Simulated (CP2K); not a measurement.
## SnS2 (Berndtite-2T) under changes of volume

One of the cells (22.432 Å³/atom); the others are scaled copies at fixed shape and fractional positions:

```
Sn S
1.0
     3.63900    0.00000    0.00000
    -1.81950    3.15147    0.00000
     0.00000    0.00000    5.86800
Sn S
1 2
Cartesian
  0.0000 0.0000 0.0000
  1.8195 1.0505 4.4010
  0.0000 2.1010 1.4670
```

```yaml
Program: CP2K 2026.2
Functional: PBE
Potentials_or_basis: POTENTIAL_UZH Sn GTH-PBE-q4, S GTH-PBE-q6; TZVP-MOLOPT-PBE-GTH basis
Density_cutoff: 6123 eV
k_mesh: 8 × 8 × 5
Occupations: fermi-dirac, width 0.05 eV
Spin: no spin polarisation
```

```tsv
volume (Å³/atom)	energy over the lowest point (meV/atom)	pressure (GPa)	gap on the mesh (eV)	largest force (eV/Å)
21.086	102.52	12.5	1.50	1.214
21.535	71.12	10.0	1.46	0.966
21.983	46.26	7.8	1.42	0.736
22.432	27.27	5.8	1.38	0.523
22.880	?	?	?	?
23.329	4.65	2.4	1.30	0.145
23.778	0.00	0.9	1.26	0.023
```

Task: What does the run at 22.880 Å³/atom give?

Result: Energy over the lowest point 13.58 meV/atom; pressure 4.0 GPa; gap on the mesh 1.34 eV; largest force 0.327 eV/Å.

Worked out: A Birch-Murnaghan fit of order 3 (a polynomial in V^(-2/3)) to the other rows has its minimum at 24.09 Å³/atom, just outside them, with B0 = V·E''(V) = 69 GPa and B' = 4.5 at fixed shape and positions, which overstates the stiffness. It gives 13.59 meV/atom at 22.880 Å³/atom, against the run's 13.58, and -dE/dV = 4.0 GPa, against 4.0. A straight line through the other rows of the gap, of slope -2 eV per unit of ln V, gives 1.34 eV, against the run's 1.34.

Energies are extrapolated to zero smearing.

Caveats: spin-orbit coupling is left out, which moves the levels of the heavy elements; an odd mesh through Γ misses points on the zone boundary, where band edges often lie; this functional lacks dispersion, which binds the layers, so the pressure and a relaxed spacing across them are unreliable; the basis of atomic orbitals isn't converged, which shifts pressures, moduli and gaps; forces of over 1 eV/Å show positions far from the minimum, so gaps and moduli don't describe the material at rest (some runs).

Run times: 7 timed runs behind this (PBE single point; inputs of 3 atoms) took 10 to 13 s of wall time each (median 11 s), on one thread of Arm Neoverse V2. Launch command: `OMP_NUM_THREADS=1 cp2k.psmp -i sns2_eos.inp -o sns2_eos.out`. The hosts were shared with other jobs, which can slow a run.
